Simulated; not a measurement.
**YN: stationary points along a deformation path**

Theory: DFT PBE, scalar-relativistic, plane waves, PAW. Settings: plane waves to 420 eV, k-mesh 14×14×14 (Γ-centred), Gaussian smearing 0.03 eV. No spin polarisation. Energies are free energies at this smearing, counted from the undisturbed cell; pressure is positive in compression.

The undisturbed cell (as given, not relaxed at this level; it stands at 2.9 GPa):

```
Y N
1.0
     0.00000    2.43850    2.43850
     2.43850    0.00000    2.43850
     2.43850    2.43850    0.00000
Y N
1 1
Direct
  0.00000 0.00000 0.00000
  0.50000 0.50000 0.50000
```

At fixed volume and fractional coordinates, lengths along (0.577, 0.577, 0.577) are scaled against those across it; ρ is that ratio over its starting value. V = 14.500 Å³/atom. Δσ is the stress along the axis less the mean stress across it (compression positive).

| ρ | ΔE (meV/atom) | Δσ (GPa) | space group |
| --- | --- | --- | --- |
| 0.500 | 964.6 | 0.00 | Pm-3m |
| 0.600 | 821.3 | 22.39 | R-3m |
| 0.710 | 531.4 | 33.80 | R-3m |
| 0.850 | 163.4 | 29.37 | R-3m |
| 0.930 | 36.7 | 16.03 | R-3m |
| 1.000 | 0.0 | 0.00 | Fm-3m |
| 1.080 | 48.1 | -21.41 | R-3m |
| 1.200 | 291.4 | -55.82 | R-3m |
| 1.410 | 1083.0 | -102.89 | R-3m |
| 1.700 | 2305.3 | -100.30 | R-3m |
| 2.000 | 3244.3 | -96.36 | R-3m |

Task: How does the stress give the slope of the energy, and where is the energy stationary?

Result: Along the path d ln(length) is 2/3 d ln ρ on the axis and −1/3 d ln ρ across it, so dE/d ln ρ = −(2/3) V Δσ: the energy falls with ρ where Δσ is positive. Δσ vanishes or changes sign at ρ = 0.500 (Pm-3m, an end of the scan), at 964.6 meV/atom; at ρ = 1.000 (Fm-3m), a minimum at 0.0 meV/atom. Pairs of stationary points between two samples would go unseen, and could change a minimum read from distant neighbours into a maximum. At ρ = 0.500, 1.000 the cell is cubic, where symmetry alone makes the stress isotropic and the slope zero.

Task: Which shear constant sets the curvature at ρ = 1?

Result: For a cubic crystal E/V = (2/3) C (ln ρ)² with C = C44, so Δσ = −2C ln ρ. The parabola of Δσ against ln ρ through ρ = 0.930, 1 and 1.080 gives C ≈ 124 GPa with the ions clamped, rough because the steps are large. It is the stress–strain coefficient at this cell's pressure of 2.9 GPa, not the zero-pressure constant.

The gap closes along the scan, which can put kinks into the curve.

Run times: 11 of the runs behind this (PBE single point; inputs of 2 atoms) took 2.9 to 8 s of wall time each (median 6.5 s), on one thread of Arm Neoverse V1. Launch command: `dft run input.yaml --threads 1 --pin off --max-ram 2560MiB --backend cpu --events-out ev --progress --plain --runs-dir out`. The hosts were shared, and the program was a development build.
